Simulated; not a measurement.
# YS: the change of pressure with volume per atom

Periodic Kohn-Sham DFT of a crystal at fixed atoms; pressure and stress are positive in compression; the energy is the free energy less that of spherical unpolarised free atoms; site moments are those in the method's own spheres, positive along +z. The results are calculated, by an electronic-structure code.

Cell of the first row (space group Fm-3m, No. 225):
```
CELL_PARAMETERS angstrom
0.00000 2.71570 2.71570
2.71570 0.00000 2.71570
2.71570 2.71570 0.00000
ATOMIC_POSITIONS crystal
Y 0.50000 0.50000 0.50000
S 0.00000 0.00000 0.00000
```

Settings of every row: method frozen-core PAW; functional LDA; relativity scalar; k mesh 10x10x10; filling fermi-dirac; smearing width 0.03 eV; wave cutoff 420 eV; paw set soft_2.

Atom start moment: 0 on all atoms.

Limits: PAW files made with PBE; the cell comes from a prototype or a list of computed structures and needn't be the stable phase.

```
row  volume per atom (Å³)  pressure (GPa)
  1                20.028          -0.843
  2                20.555               ?
  3                21.082          -5.728
  4                21.609          -7.695
  5                22.136          -9.399
```

Question: what pressure should row 2 give?

Worked fit of pressure. Take u = (V_r/V)^(2/3) − 1 with V_r = 21.346 Å³ an atom, which is twice the finite (Eulerian) strain; such expansions in the strain, on which the Birch-Murnaghan equation of state is built, carry the rest volume and the bulk modulus. The shown rows have u = 0.0434, 0.00833, -0.00813, -0.02394. Least squares give pressure = −6.7494 + 119.684 × u + 377.94 × u² GPa; a straight line predicts inner rows, each left out in turn, worse (root mean square 0.26 against 0.005 GPa). The rows lie off it by 0.000, -0.002, 0.002, -0.001. The withheld row has u = 0.02549, so the fit gives −6.7494 + 119.684 × (0.02549) + 377.94 × (0.02549)² = -3.453 GPa.

The calculation gave -3.458 GPa. The fit lies 0.005 GPa (0.058 % of the column's range) above it; its largest miss of a shown row is 0.002 GPa.

Time and hardware: 5 timed runs behind this (inputs of 2 atoms) took 2.8 to 12 s of wall time each (median 2.8 s), on one thread (processor not recorded). The program was a development build.
